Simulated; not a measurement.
Defects and dopants in ZnO

Calculated with a plane-wave PAW code (scalar-relativistic, PAW set soft_2), not measured. The host crystal, relaxed (Kohn–Sham gap 0.74 eV):

```yaml
crystal:
  lattice:
    - [3.27939, 0.00000, 0.00000]
    - [-1.63969, 2.84003, 0.00000]
    - [0.00000, 0.00000, 5.29318]
  atoms:
    - { symbol: Zn, position: [0.66667, 0.33333, 0.50060] }
    - { symbol: Zn, position: [0.33333, 0.66667, 0.00060] }
    - { symbol: O, position: [0.66667, 0.33333, 0.87971] }
    - { symbol: O, position: [0.33333, 0.66667, 0.37971] }
```

Atoms are relaxed in small periodic supercells at the host's cell. Formation energies are those of the neutral defect, with atoms from and to the elements' standard states and no corrections; they are left out where an element with a U changes, an open 4f shell is known to end too high at times, atoms moved far or the cell holds a carrier in a band. Distances are those to the atoms of the nearest element, out to 1.25 times the shortest (mean and range); atoms of other elements can lie among them. They are left out where the atom moved off its site or the cell is too small to hold the shell. Moments under 0.05 μB aren't shown.

| defect | method | host atoms | formation energy (eV) | nearest element, host → defect (Å) | notes |
| --- | --- | --- | --- | --- | --- |
| Lu on a Zn site | PBE | 36 | – | 4 O: 2.00 → 2.10 | a d e |
| Hg on a Zn site | PBE | 36 | 2.92 | 4 O: 2.00 → 2.24 | a |
| O vacancy | PBE | 36 | 3.73 | 4 Zn: 2.00 → 1.82 (1.79 to 1.83) | b c |
| Zn vacancy | PBE | 36 | – | 4 O: 2.00 → 2.22 (2.19 to 2.29) | c e |

Notes: a, atoms kept the symmetry of the start, so a distorted state could lie lower; b, the moment set at the start was not kept; c, one start alone; d, state may not be the lowest; e, the neutral cell holds a carrier in a band of the host.

Caveats: small cells.

Timing: 24 of the runs behind this took 1.7 s to 4 min of wall time each (median 14 s), on 8 threads of Arm Neoverse N1 or Arm Neoverse V1. Of these: PBE single point (4 runs, 36 atoms), 5 to 7.8 s each; PBE cell relaxation (4 runs, 4 atoms), 7 to 11 s each; PBE phonon run (3 runs), 17 to 27 s each; PBE relaxation (9 runs, 35 to 36 atoms), 18 s to 4 min each. The times give a sense of scale, and aren't a controlled comparison. The machines were shared, and the program was a development build.
